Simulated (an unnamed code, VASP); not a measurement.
## One calculation of HgS, two programs

File INCAR:

```
SYSTEM = HgS
ALGO     = Normal         ! electronic algorithm
EDIFF    = 1E-7           ! SCF threshold, eV
EDIFFG   = -0.005         ! ionic threshold
ENCUT    = 680            ! plane-wave cutoff, eV
GGA      = PE             ! functional
IBRION   = 2              ! ionic algorithm
ISIF     = 3              ! what is computed and relaxed
ISMEAR   = -1             ! smearing method
LASPH    = .True.         ! aspherical terms in the spheres
LCHARG   = .False.        ! write CHGCAR
LREAL    = .False.        ! projectors in reciprocal space
LWAVE    = .False.        ! write WAVECAR
NELM     = 60             ! most SCF steps
NSW      = 60             ! ionic steps
PREC     = Accurate       ! precision mode
SIGMA    = 0.05           ! smearing width, eV
```

File KPOINTS:

```
k-points
0
Gamma
  8 8 8
  0 0 0
```

The input POSCAR:

```
HgS
1.0
    0.0000000000      2.9258500000      2.9258500000
    2.9258500000      0.0000000000      2.9258500000
    2.9258500000      2.9258500000      0.0000000000
Hg S
1 1
Direct
    0.0000000000      0.0000000000      0.0000000000
    0.7500000000      0.7500000000      0.7500000000
```

input.yaml

```yaml
crystal:
  lattice:
    - [0.0, 2.92585, 2.92585]
    - [2.92585, 0.0, 2.92585]
    - [2.92585, 2.92585, 0.0]
  atoms:
    - { symbol: Hg, position: [0.0, 0.0, 0.0] }
    - { symbol: S, position: [0.75, 0.75, 0.75] }
hamiltonian:
  xc: pbe
  pseudopotentials: { kind: paw }
kpoints:
  mp_grid: { grid: [8, 8, 8] }
scf:
  occupations: { method: fermi_dirac, width: 0.05 }
output:
  forces: true
  stress: true
relax:
  f_tol: 0.01
  max_steps: 40
  cell: { stress_tol: 0.05 }
```

Measurements of this composition are mostly on another form, of space group No. 152.

Alike in both runs: task relaxation of cell and atoms; functional PBE; k mesh 8 × 8 × 8; occupations fermi-dirac, width 0.05 eV; no spin polarisation.

```csv
,VASP,unnamed code
version,VASP 6.6.1,unnamed code
potentials or method,"VASP PAW PBE potentials, release 64 (Hg_sv_GW, S_GW)",unnamed-code PAW
plane-wave cutoff (eV),680,420
valence electrons in the cell,26,26
```

|  | VASP | unnamed code | unnamed code less VASP |
| --- | --- | --- | --- |
| relaxed volume (Å³/atom) | 26.88 | 26.89 | +0.005 |
| relaxed cell length with the largest relative difference (Å) | 4.237 | 4.237 | +0.0002 |
| energy change over the relaxation (meV/atom) | -23 | -23 | -0.1 |

Caveats: the plane-wave basis is chosen anew once the cell has moved, so the energies of steps on either side of that aren't comparable (unnamed code). The runs have no spin-orbit coupling, so splittings on Hg are missing. Zero-point motion and thermal expansion aren't in these numbers. PBE usually gives volumes a little too large and moduli too small.

Cost of the runs:

- unnamed code: 4.1 s of wall time on 2 threads of an Arm Neoverse V1, started by `dft run input.yaml --threads 2 --pin off --max-ram 5632MiB --backend cpu --events-out ev --progress --plain --runs-dir out`.

Each time is that of a single run on a shared host, so it is rough. The unnamed code's time covers its whole relaxation, of 4 steps. The unnamed code was a development build. These times show the scale of the cost.
